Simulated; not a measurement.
Runs of the program on TiAu. It takes space group Pmma (No. 51, orthorhombic). Conventional cell: a = 4.615 Å, b = 2.955 Å, c = 4.948 Å, α = 90.00°, β = 90.00°, γ = 90.00°. Au (site symmetry mm2) is surrounded by 8 Ti at 2.83 to 2.90 Å and 4 Au at 2.89 to 2.96 Å. Around Ti (site symmetry mm2) lie 8 Au at 2.83 to 2.90 Å and 4 Ti at 2.91 to 2.96 Å. The cell is a database's computed one.

```csv
level,cutoff (eV),gap on the mesh (eV),pressure (GPa),largest force (eV/Å)
r2SCAN,500,none,-2.0,0.38
LDA,420,none,(a),0.36
PBE0,420,none,-2.7,(b)
HSE06,420,none,-2.2,0.56
PBEsol,420,none,-5.5,0.35
```

Alike in all rows: task projected density of states; potentials or basis built-in PAW; no spin polarisation; cell as given; k mesh 4 × 5 × 3; smearing fermi-dirac 0.05 eV; the mesh is coarse, so values aren't converged.

Fill in the values left out.

(a) -9.8; (b) 0.53.

Caveats: all runs use coarse meshes; the PAW data sets come from PBE, with cores solved anew for the run's functional, which leaves a small shift of forces and pressure; the density of states is complete only up to the lowest level of the last band computed; the thresholds are loose for stress (some runs).

A k mesh can miss the band edges, and the runs leave out spin-orbit coupling on Au.

A gap of «none» marks a metal or a gap under the smearing width.

Time and hardware: 5 timed runs behind this (inputs of 4 atoms) needed 4.3 to 72 s of wall time each (median 8.7 s), on 2 threads of Intel Xeon Platinum 8259CL (Skylake/Cascade Lake). Launch command: `dft run input.yaml --threads 2 --pin off --max-ram 5632MiB --backend cpu --events-out ev --progress --plain --runs-dir out`. The hosts were shared, and the program was a development build.
